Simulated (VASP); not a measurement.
# MgSe (F-43m) in VASP: a series of runs

Runs on MgSe. Level: PBE. Tasks: single point.

Everything below comes from runs of VASP 6.6.1. Logs are shortened: lines on timing, memory, paths and dates and some standing lists are left out, and cuts for length are marked.

## (1) The crystal as given

The structure is cubic, space group F-43m (No. 216). The conventional cell has a = 5.938 Å, b = 5.938 Å, c = 5.938 Å, α = 90.00°, β = 90.00°, γ = 90.00°. Se (site symmetry -43m) is surrounded by 4 Mg at 2.57 Å. Around Mg (site symmetry -43m) lie 4 Se at 2.57 Å.

The cell comes from a database or a generator and needn't be the stable form of this composition.

## (2) Single point, PBE

INCAR

```
SYSTEM = MgSe
  PREC = Accurate
  ENCUT = 520
  EDIFF = 1E-6
  ISMEAR = 0
  SIGMA = 0.05
  LREAL = .False.
  LASPH = .True.
  NELM = 100
  ALGO = Normal
  ISIF = 2
  LWAVE = .False.
  LCHARG = .False.
  GGA = PE
  ADDGRID = .False.
```

KPOINTS

```
Automatic mesh
0
Gamma
  7 7 7
  0 0 0
```

POSCAR

```
MgSe
1.0
    0.0000000000      2.9689276942      2.9689276942
    2.9689276942      0.0000000000      2.9689276942
    2.9689276942      2.9689276942      0.0000000000
Se Mg
1 1
Direct
    0.7640400000      0.7256430000      0.7581020000
    0.0099630000     -0.0140250000     -0.0074410000
```

Potentials or basis: VASP PAW PBE potentials, release 64 (Se, Mg).

Run with:

```console
cat potpaw_PBE.64/Se/POTCAR potpaw_PBE.64/Mg/POTCAR > POTCAR
mpirun -np 1 vasp_std > vasp.out
```

OUTCAR:

```text
SYSTEM = MgSe
   PREC = Accurate
   ENCUT = 520
   EDIFF = 1E-6
   ISMEAR = 0
   LREAL = .False.
   LASPH = .True.
   NELM = 100
   ISIF = 2
   GGA = PE

 Found    172 irreducible k-points:

 Following reciprocal coordinates:
            Coordinates               Weight
  0.000000  0.000000  0.000000      1.000000
  0.142857  0.000000  0.000000      2.000000
  0.000000  0.142857  0.000000      2.000000
  0.000000  0.000000  0.142857      2.000000
  0.142857  0.142857  0.142857      2.000000
  0.285714  0.000000  0.000000      2.000000
   k-points           NKPTS =    172   k-points in BZ     NKDIM =    172   number of bands    NBANDS=      8
   number of dos      NEDOS =    301   number of ions     NIONS =      2
   total plane-waves  NPLWV =  32768
   dimension x,y,z NGX =    32 NGY =   32 NGZ =   32
   dimension x,y,z NGXF=    64 NGYF=   64 NGZF=   64
   ions per type =               1   1
   NGX,Y,Z   is equivalent  to a cutoff of  12.67, 12.67, 12.67 a.u.
   NGXF,Y,Z  is equivalent  to a cutoff of  25.34, 25.34, 25.34 a.u.
 SYSTEM =  MgSe
   PREC   = accura    normal or accurate (medium, high low for compatibility)
   ISTART =      0    job   : 0-new  1-cont  2-samecut
   ICHARG =      2    charge: 1-file 2-atom 10-const
   ISPIN  =      1    spin polarized calculation?
   LNONCOLLINEAR =      F non collinear calculations
   LSORBIT =      F    spin-orbit coupling
   LASPH  =      T    aspherical Exc in radial PAW
   ENCUT  =  520.0 eV  38.22 Ry    6.18 a.u.   7.81  7.81  7.81*2*pi/ulx,y,z
   NELM   =    100;   NELMIN=  2; NELMDL= -5     # of ELM steps
   EDIFF  = 0.1E-05   stopping-criterion for ELM
   LREAL  =      F    real-space projection
   EDIFFG = 0.1E-04   stopping-criterion for IOM
   NSW    =      0    number of steps for IOM
   IBRION =     -1    ionic relax: 0-MD 1-quasi-New 2-CG
   NFREE  =      0    steps in history (QN), initial steepest desc. (CG)
   ISIF   =      2    stress and relaxation
   ISYM   =      2    0-nonsym 1-usesym 2-fastsym
   POTIM  = 0.5000    time-step for ionic-motion
   TEBEG  =    0.0;   TEEND  =   0.0 temperature during run
   PSTRESS=    0.0 pullay stress
   NELECT =       8.0000    total number of electrons
   NUPDOWN=      -1.0000    fix difference up-down
   EMIN   =  10.00;   EMAX   =-10.00  energy-range for DOS
   EFERMI =   0.00;   METHOD = LEGACY
   ISMEAR =     0;   SIGMA  =   0.05  broadening in eV -4-tet -1-fermi 0-gaus
   EFERMI_NEDOS =   21; number of points for ismear=-14 and -15
   IALGO  =     38    algorithm
   IMIX   =      4    mixing-type and parameters
     AMIX     =   0.40;   BMIX     =  1.00
     AMIX_MAG =   1.60;   BMIX_MAG =  1.00
  volume/ion in A,a.u.               =      26.17       176.60
  Fermi-wavevector in a.u.,A,eV,Ry     =   0.875310  1.654096 10.424342  0.766168
  Thomas-Fermi vector in A             =   1.994963
   LORBIT       =      0    0 simple, 1 ext, 2 COOP (PROOUT), +10 PAW based schemes
   GGA     = PE    functional components
   LHFCALC =     F    Hartree Fock is set to
   AEXX    =    0.0000 exact exchange contribution
   IVDW    =     0    specifies the selected vdW correction
   LEPSILON=     F    determine dielectric tensor
   LRPA    =     F    only Hartree local field effects (RPA)
 non-spin polarized calculation
 Gauss-broadening in eV      SIGMA  =   0.05
  energy-cutoff  :      520.00
  volume of cell :       52.34
 maximum number of plane-waves:      1420
   NGX = 15   NGY = 15   NGZ = 15

 number of electron       8.0000000 magnetization

 Free energy of the ion-electron system (eV)
  ---------------------------------------------------
  ext. energy  EPLUGINS =         0.00000000
  ---------------------------------------------------
  free energy    TOTEN  =        -7.50386607 eV

  energy without entropy =       -7.50386607  energy(sigma->0) =       -7.50386607

 E-fermi :   0.9756     XC(G=0):  -8.1995

 val. band max:        0.7790089705   @ k =   0.0000   0.0000   0.0000
 cond. band min:       3.3541623590   @ k =   0.0000   0.0000   0.0000
 fundamental gap:      2.5751533885
 Fermi energy:         0.9755730108

 k-point     1 :       0.0000    0.0000    0.0000
  band No.  band energies     occupation
      1     -10.9208      2.00000
      2       0.6200      2.00000
      3       0.6864      2.00000
      4       0.7790      2.00000
      5       3.3542      0.00000
      6       7.8075      0.00000
      7       7.8234      0.00000
      8       7.8408      0.00000

 k-point     2 :       0.1429    0.0000    0.0000
  band No.  band energies     occupation
      1     -10.8262      2.00000
      2      -0.2364      2.00000
      3       0.5436      2.00000
      4       0.6746      2.00000
      5       4.2457      0.00000
      6       7.6290      0.00000
      7       8.0074      0.00000
      8       8.0680      0.00000

 k-point     3 :       0.0000    0.1429    0.0000
  band No.  band energies     occupation
      1     -10.8253      2.00000
      2      -0.2969      2.00000
      3       0.5912      2.00000
      4       0.6958      2.00000
      5       4.2409      0.00000
      6       7.6412      0.00000
      7       8.0190      0.00000
      8       8.0745      0.00000

 k-point     4 :       0.0000    0.0000    0.1429
  band No.  band energies     occupation
      1     -10.8269      2.00000
      2      -0.1870      2.00000
      3       0.5446      2.00000
      4       0.6174      2.00000
      5       4.2493      0.00000
      6       7.6312      0.00000
      7       8.0045      0.00000
      8       8.0442      0.00000

 k-point     5 :       0.1429    0.1429    0.1429
  band No.  band energies     occupation
      1     -10.8254      2.00000
      2      -0.2927      2.00000
      3       0.5865      2.00000
      4       0.6957      2.00000
      5       4.2413      0.00000
      6       7.6397      0.00000
      7       8.0168      0.00000
      8       8.0760      0.00000

 k-point     6 :       0.2857    0.0000    0.0000
  band No.  band energies     occupation
      1     -10.5967      2.00000
      2      -1.5709      2.00000
      3       0.3863      2.00000
      4       0.5152      2.00000
      5       4.9630      0.00000
      6       7.9315      0.00000
      7       8.0706      0.00000
      8       8.0966      0.00000

 [... further k-points ...]

------------------------ aborting loop because EDIFF is reached ----------------------------------------

  FORCE on cell =-STRESS in cart. coord.  units (eV):
  Direction    XX          YY          ZZ          XY          YZ          ZX
  --------------------------------------------------------------------------------------
  -------------------------------------------------------------------------------------
  Total        0.4687961      0.4408102      0.4678661     -0.0984834      0.0773644      0.3437043
  in kB       14.3504558     13.4937732     14.3219892     -3.0147049      2.3682235     10.5212341
  external PRESSURE =      14.0554061 kB  Pullay stress =       0.0000000 kB

 VOLUME and BASIS-vectors are now :
 -----------------------------------------------------------------------------
  energy-cutoff  :      520.00
  volume of cell :       52.34
      direct lattice vectors                 reciprocal lattice vectors
     0.000000000  2.968927694  2.968927694    -0.168410972  0.168410972  0.168410972
     2.968927694  0.000000000  2.968927694     0.168410972 -0.168410972  0.168410972
     2.968927694  2.968927694  0.000000000     0.168410972  0.168410972 -0.168410972

 POSITION                                       TOTAL-FORCE (eV/Angst)
 -----------------------------------------------------------------------------------
      4.40513      4.51913      4.42276        -0.061625     -0.292894      0.080625
      5.87412      2.97642      2.95687         0.061625      0.292894     -0.080625
 -----------------------------------------------------------------------------------
    total drift:                               -0.000011     -0.000039     -0.000003

  FREE ENERGIE OF THE ION-ELECTRON SYSTEM (eV)
  ---------------------------------------------------
  free  energy   TOTEN  =        -7.5038660652 eV

  energy  without entropy=       -7.5038660652  energy(sigma->0) =       -7.50386607
```

Wall time 19 s (1 thread of Intel Xeon 6975P-C (Granite Rapids), shared host); peak memory 0.24 GiB.

The run converged, but some of its settings lie outside the range that counts as converged, so its numbers aren't taken as properties of the crystal.

Results:

```yaml
Free_energy: -7.5039 eV
Pressure: 1.4 GPa
Largest_force: 0.310 eV/Å
Band_gap_on_the_k_mesh: 2.58 eV, direct
```

## (3) Single point, PBE

INCAR, as its differences from that of step 2:

```diff
@@ -1,3 +1,3 @@
 SYSTEM = MgSe
-  PREC = Accurate
+  PREC = Low
   ENCUT = 520
```

KPOINTS is that of step 2.

POSCAR

```
MgSe
1.0
    0.0000000000      2.9689276942      2.9689276942
    2.9689276942      0.0000000000      2.9689276942
    2.9689276942      2.9689276942      0.0000000000
Se Mg
1 1
Direct
    0.7500000000      0.7500000000      0.7500000000
    0.0000000000      0.0000000000      0.0000000000
```

Potentials or basis: VASP PAW PBE potentials, release 64 (Se, Mg).

Run with:

```console
cat potpaw_PBE.64/Se/POTCAR potpaw_PBE.64/Mg/POTCAR > POTCAR
mpirun -np 1 vasp_std > vasp.out
```

Run time: 2.6 s. Hardware: 1 thread of Intel Xeon 6975P-C (Granite Rapids), shared host; peak memory 0.11 GiB.

The run converged, but some of its settings lie outside the range that counts as converged, so its numbers aren't taken as properties of the crystal.

Results:

```yaml
Free_energy: -7.5139 eV
Pressure: 1.3 GPa
Band_gap_on_the_k_mesh: 2.66 eV, direct
```

## (4) Single point, PBE

INCAR is that of step 3.

KPOINTS is that of step 3.

POSCAR

```
MgSe
1.0
    0.0000000000      2.9689276942      2.9689276942
    2.9689276942      0.0000000000      2.9689276942
    2.9689276942      2.9689276942      0.0000000000
Se Mg
1 1
Direct
    0.7640400000      0.7256430000      0.7581020000
    0.0099630000     -0.0140250000     -0.0074410000
```

Run with:

```console
cat potpaw_PBE.64/Se/POTCAR potpaw_PBE.64/Mg/POTCAR > POTCAR
mpirun -np 1 vasp_std > vasp.out
```

Run time: 11 s. Hardware: 1 thread of Intel Xeon 6975P-C (Granite Rapids), shared host; peak memory 0.19 GiB.

These settings aren't checked as converged: the numbers below hold their error.

What came out:

```yaml
Free_energy: -7.5038 eV
Pressure: 1.4 GPa
Largest_force: 0.308 eV/Å
Band_gap_on_the_k_mesh: 2.58 eV, direct
```

## (5) Single point, PBE

INCAR, as its differences from that of step 4:

```diff
@@ -1,3 +1,3 @@
 SYSTEM = MgSe
-  PREC = Low
+  PREC = Normal
   ENCUT = 520
```

KPOINTS is that of step 4.

POSCAR

```
MgSe
1.0
    0.0000000000      2.9689276942      2.9689276942
    2.9689276942      0.0000000000      2.9689276942
    2.9689276942      2.9689276942      0.0000000000
Se Mg
1 1
Direct
    0.7500000000      0.7500000000      0.7500000000
    0.0000000000      0.0000000000      0.0000000000
```

Run with:

```console
cat potpaw_PBE.64/Se/POTCAR potpaw_PBE.64/Mg/POTCAR > POTCAR
mpirun -np 1 vasp_std > vasp.out
```

It took 2.9 s on 1 thread of Intel Xeon 6975P-C (Granite Rapids), shared host; peak memory 0.13 GiB.

The run converged, but some of its settings lie outside the range that counts as converged, so its numbers aren't taken as properties of the crystal.

What came out:

| Quantity | Value |
| --- | --- |
| Free energy | -7.5137 eV |
| Pressure | 1.3 GPa |
| Band gap on the k mesh | 2.66 eV, direct |

## (6) Single point, PBE

INCAR is that of step 5.

KPOINTS is that of step 5.

POSCAR

```
MgSe
1.0
    0.0000000000      2.9689276942      2.9689276942
    2.9689276942      0.0000000000      2.9689276942
    2.9689276942      2.9689276942      0.0000000000
Se Mg
1 1
Direct
    0.7640400000      0.7256430000      0.7581020000
    0.0099630000     -0.0140250000     -0.0074410000
```

Potentials or basis: VASP PAW PBE potentials, release 64 (Se, Mg).

Run with:

```console
cat potpaw_PBE.64/Se/POTCAR potpaw_PBE.64/Mg/POTCAR > POTCAR
mpirun -np 1 vasp_std > vasp.out
```

Wall time 11 s (1 thread of Intel Xeon 6975P-C (Granite Rapids), shared host); peak memory 0.21 GiB.

The run converged, but some of its settings lie outside the range that counts as converged, so its numbers aren't taken as properties of the crystal.

What came out:

```yaml
Free_energy: -7.5039 eV
Pressure: 1.4 GPa
Largest_force: 0.310 eV/Å
Band_gap_on_the_k_mesh: 2.58 eV, direct
```

## (7) The reference run

An earlier run on the cell as given: functional PBE; potentials or basis VASP PAW PBE potentials, release 64 (Se, Mg); cutoff 520 eV; k mesh 8 × 8 × 8; occupations fermi-dirac, width 0.05 eV; no spin polarisation.

- Pressure: 1.3 GPa
- Band gap on the k mesh: 2.66 eV, direct
